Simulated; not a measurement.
# NbRu3: pressure against volume

NbRu3, Pm-3m, a = 3.851 Å. The structure is a COD entry; whether it is the stable form wasn't checked. The program: PBEsol, PAW, 420 eV, Γ-centred 12×12×12 mesh on 4 atoms, Gaussian smearing 0.10 eV; no spin polarisation. Symmetry fixes shape and atoms, so the cell is only scaled; pressure is positive in compression.

```
V (Å³/atom) P (GPa)
     13.422    20.97
     13.851        ?
     14.279     0.00
     14.708    -8.15
     15.136   -15.06
```

Take V0 = 14.279 Å³/atom, fit the third-order Birch–Murnaghan form to the other rows, and predict the missing pressure.

With the Eulerian strain f = ½[(V0/V)^(2/3) − 1] and y = P/[3f(1 + 2f)^(5/2)], the form is the line y = B0 + 1.5 B0 (B0′ − 4) f. Rows (f, y): 0.02106, 299.4; -0.00977, 292.1; -0.01906, 290.3. Means f = -0.002590, y = 293.93; Σ(Δf)² = 0.0008821, ΣΔfΔy = 0.2023; the slope is their ratio. y = 294.5 + 229.3 f GPa, so B0 = 294.5 GPa and B0′ = 4 + 2 × (229.3)/(3 × 294.5) = 4.52. At V = 13.851, f = 0.01025, y = 296.85 and P = 9.60 GPa. The run gave 9.63 GPa, so the fit is 0.03 GPa too low, a small miss on the scale of the series.

Wall-clock times with 4 atoms in the input, where recorded: PBEsol single point (4 runs), 7 to 11 s each; PBEsol cell relaxation, 43 s. They ran on one thread of Arm Neoverse V2. This isn't a like-for-like benchmark. The hosts were shared with other jobs. The program was a development build.
